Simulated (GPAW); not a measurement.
Runs of GPAW 26.7.0 on C. Symmetry: P6_3/mmc, No. 194, hexagonal system. Conventional cell: a = 2.522 Å, b = 2.522 Å, c = 8.237 Å, α = 90.00°, β = 90.00°, γ = 120.00°. C (site symmetry 3m) is surrounded by 4 C at 1.54 Å. C (site symmetry 3m) is surrounded by 4 C at 1.54 Å. This is a hexagonal form of diamond, not graphite.

| task | level | potentials or basis | cell | k mesh | cutoff (eV) | smearing | band path | band points | optimizer | fmax | max steps | grid spacing | gap on the mesh (eV) | pressure (GPa) | relaxed volume (Å³/atom) | largest force (eV/Å) |
| --- | --- | --- | --- | --- | --- | --- | --- | --- | --- | --- | --- | --- | --- | --- | --- | --- |
| band structure | optPBE-vdW | GPAW PAW data sets (gpaw-data 1.2.1), pw | as given | 7 × 7 × 2 | 800 | fermi-dirac 0.05 eV | GMKGALHA,LM,KH | 60 | - | - | - | - | (b) | - | - | 0.34 |
| band structure | revPBE | the program's PAW data sets (release 1.2.1) made for this functional, pw | as given | 7 × 7 × 2 | 800 | fermi-dirac 0.05 eV | GMKGALHA,LM,KH | 60 | - | - | - | - | 4.41 | 6.6 | - | 0.33 |
| relaxation of cell and atoms | OLYP+D4 | PAW data sets generated in the run's folder for this functional, pw | relaxed | 7 × 7 × 2 | 800 | fermi-dirac 0.05 eV | - | - | LBFGS | 0.05 eV/Å | 100 | - | 4.65 | 0.4 | 5.39 | 0.02 |
| band structure | PBE | GPAW PAW data sets (gpaw-data 1.2.1), fd | as given | 7 × 7 × 2 | - | fermi-dirac 0.05 eV | GMKGALHA,LM,KH | 80 | - | - | - | 0.16 Å | 4.43 | - | - | 0.37 |
| band structure | LDA | PAW data sets generated in the run's folder for this functional, pw | as given | 7 × 7 × 2 | 800 | fermi-dirac 0.05 eV | GMKGALHA,LM,KH | 100 | - | - | - | - | 4.38 | (a) | - | 0.33 |
| relaxation of cell and atoms | PBEsol+D3 | PAW data sets generated in the run's folder for this functional, pw | relaxed | 7 × 7 × 2 | 800 | fermi-dirac 0.05 eV | - | - | BFGS | 0.05 eV/Å | 60 | - | 4.44 | 0.3 | 5.58 | 0.01 |
| relaxation of cell and atoms | PBE+D4 | GPAW PAW data sets (gpaw-data 1.2.1), pw | relaxed | 7 × 7 × 2 | 800 | fermi-dirac 0.05 eV | - | - | LBFGS | 0.01 eV/Å | 60 | - | 4.57 | 0.1 | 5.63 | - |

Alike in all rows: no spin polarisation.

**Question.** Estimate the missing entries.

**Answer.** (a) -12.9; (b) 4.61.

Caveats: the real-space grid changes only in steps as the cell moves (some runs); an odd mesh through Γ misses points on the zone boundary, where band edges often lie (some runs); the PAW data sets were made with another functional, which shifts forces and pressure a little (some runs); the real-space grid adds noise to forces (some runs).

Not every run made on this cell is shown here.

Wall time of the runs with 8 atoms in the input: optPBE-vdW band structure, 74 s; revPBE band structure, 83 s; PBEsol+D3 cell relaxation, 1.8 min; LDA band structure, 2.6 min; OLYP+D4 cell relaxation, 3.6 min; PBE band structure, 4 min; PBE+D4 cell relaxation, 4.4 min. They ran on one thread of various AMD EPYC, Arm Neoverse and Intel Xeon processors. The times give a sense of scale, and aren't a controlled comparison. The hosts were shared with other jobs, which can slow a run.
